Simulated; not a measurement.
## EuZn₂Sb₂

The computed numbers are results of r²SCAN, scalar-relativistic (collinear spin) in a plane-wave PAW code at 500 eV, Γ-centred 8×8×4 mesh, 0.05 eV Gaussian smearing. The datasets are the program's generated set soft_2.

```
CELL_PARAMETERS angstrom
4.50775 0.00000 0.00000
-2.25388 3.90383 0.00000
0.00000 0.00000 7.50034
ATOMIC_POSITIONS crystal
Eu 0.00000 0.00000 0.00000
Sb 0.66667 0.33333 0.73369
Sb 0.33333 0.66667 0.26631
Zn 0.66667 0.33333 0.36277
Zn 0.33333 0.66667 0.63723
```

The chain of runs began from a structure of the Materials Project database, expanded in volume; all values here are this work's own. Such entries can be computed or ordered models and not known phases.

Magnetic state: ferromagnetic, site spin moments Eu 6.89 μB.

Problem. Which orbitals carry the states at the Fermi level, and how many states are there?

Solution. Within 0.1 eV of it: Eu 4f 58 %, Sb 5p 21 %, Eu 5d 10 % (shares among the projected shells). The Fermi level sits on a steep edge: the density of states is 0.9, 0.4 and 0.3 states/eV per cell at −0.1, 0 and +0.1 eV.

Density of states (tetrahedra, averaged over 0.3 eV; states/eV per cell of 5 atoms; energy in eV from the Fermi level; projections on Löwdin-orthogonalised atomic orbitals, summed over sites):

| E | total | Sb 5p | Eu 4f up | Eu 5d up | Zn 4s | Eu 5d down |
| --- | --- | --- | --- | --- | --- | --- |
| -6.10 | 0.0 | 0.0 | 0.0 | 0.0 | 0.0 | 0.0 |
| -5.80 | 1.5 | 0.8 | 0.0 | 0.1 | 0.5 | 0.1 |
| -5.50 | 2.6 | 1.3 | 0.0 | 0.1 | 0.8 | 0.1 |
| -5.20 | 2.6 | 1.3 | 0.0 | 0.1 | 0.7 | 0.1 |
| -4.90 | 2.6 | 1.3 | 0.0 | 0.1 | 0.6 | 0.1 |
| -4.60 | 1.7 | 0.9 | 0.0 | 0.1 | 0.3 | 0.1 |
| -4.30 | 1.0 | 0.6 | 0.0 | 0.0 | 0.2 | 0.0 |
| -4.00 | 0.9 | 0.6 | 0.0 | 0.0 | 0.1 | 0.0 |
| -3.70 | 1.2 | 0.9 | 0.0 | 0.0 | 0.1 | 0.0 |
| -3.40 | 1.8 | 1.3 | 0.0 | 0.1 | 0.1 | 0.0 |
| -3.10 | 3.5 | 2.7 | 0.0 | 0.2 | 0.1 | 0.1 |
| -2.80 | 3.7 | 2.8 | 0.0 | 0.2 | 0.1 | 0.2 |
| -2.50 | 3.1 | 2.3 | 0.0 | 0.2 | 0.1 | 0.1 |
| -2.20 | 3.3 | 2.4 | 0.0 | 0.3 | 0.1 | 0.2 |
| -1.90 | 4.1 | 3.0 | 0.1 | 0.3 | 0.0 | 0.3 |
| -1.60 | 3.4 | 2.6 | 0.1 | 0.2 | 0.0 | 0.2 |
| -1.30 | 1.9 | 1.4 | 0.1 | 0.1 | 0.0 | 0.1 |
| -1.00 | 0.9 | 0.6 | 0.1 | 0.0 | 0.0 | 0.1 |
| -0.70 | 0.2 | 0.2 | 0.0 | 0.0 | 0.0 | 0.0 |
| -0.40 | 21.5 | 0.2 | 20.9 | 0.2 | 0.1 | 0.0 |
| -0.10 | 1.9 | 0.2 | 1.6 | 0.1 | 0.0 | 0.0 |
| 0.20 | 0.4 | 0.1 | 0.0 | 0.1 | 0.1 | 0.0 |
| 0.50 | 1.1 | 0.2 | 0.0 | 0.3 | 0.3 | 0.1 |
| 0.80 | 2.0 | 0.3 | 0.0 | 0.5 | 0.5 | 0.3 |
| 1.10 | 2.0 | 0.3 | 0.0 | 0.5 | 0.5 | 0.3 |
| 1.40 | 2.4 | 0.3 | 0.0 | 0.7 | 0.5 | 0.4 |
| 1.70 | 3.3 | 0.4 | 0.0 | 0.7 | 0.6 | 0.7 |
| 2.00 | 3.5 | 0.4 | 0.0 | 0.8 | 0.6 | 0.5 |
| 2.30 | 3.8 | 0.5 | 0.0 | 0.9 | 0.6 | 0.5 |
| 2.60 | 3.6 | 0.4 | 0.0 | 0.8 | 0.4 | 0.6 |
| 2.90 | 3.6 | 0.4 | 0.0 | 0.9 | 0.3 | 0.6 |
| 3.20 | 3.9 | 0.4 | 0.0 | 1.0 | 0.2 | 0.7 |
| 3.50 | 4.2 | 0.4 | 0.0 | 1.0 | 0.2 | 0.7 |
| 3.80 | 5.2 | 0.5 | 0.0 | 1.4 | 0.2 | 0.8 |
| 4.10 | 4.1 | 0.4 | 0.0 | 0.8 | 0.2 | 0.6 |

Formal charges Eu²⁺, Sb³⁻, Zn²⁺ leave Eu²⁺ with an open 4f⁷ shell. The run still finds no gap: within 0.1 eV of the Fermi level the projected states are 58 % Eu 4f, 21 % Sb 5p.

Hund's first rule gives Eu²⁺ with 7 f electrons 7 unpaired spins, a spin moment of 7 μB; the run has 6.89 μB on Eu (atomic spheres) and 6.94 f electrons on orthogonalised orbitals. The moment is close to the ion's, so in this run the shell is localised and nearly fully polarised.

Without a U the 4f levels of Eu lie too near the Fermi level, so their share of the states there, and what hangs on it, is overstated. Spin–orbit coupling, which matters for such heavy elements, is left out. The run wasn't fully tested for a lower electronic state. Site moments are of spin, integrated over atomic spheres. No antiparallel order was tried.

Timing: the run behind this (5 atoms in its input, 3 SCF iterations) needed 76 s (wall time) on 4 threads of Arm Neoverse V2, with a peak memory of 1.6 GiB. Command: `dft run input.yaml --threads 4 --pin off --max-ram 7168MiB --backend cpu --events-out ev --progress --plain --runs-dir out`. The host was shared, and the program was a development build.
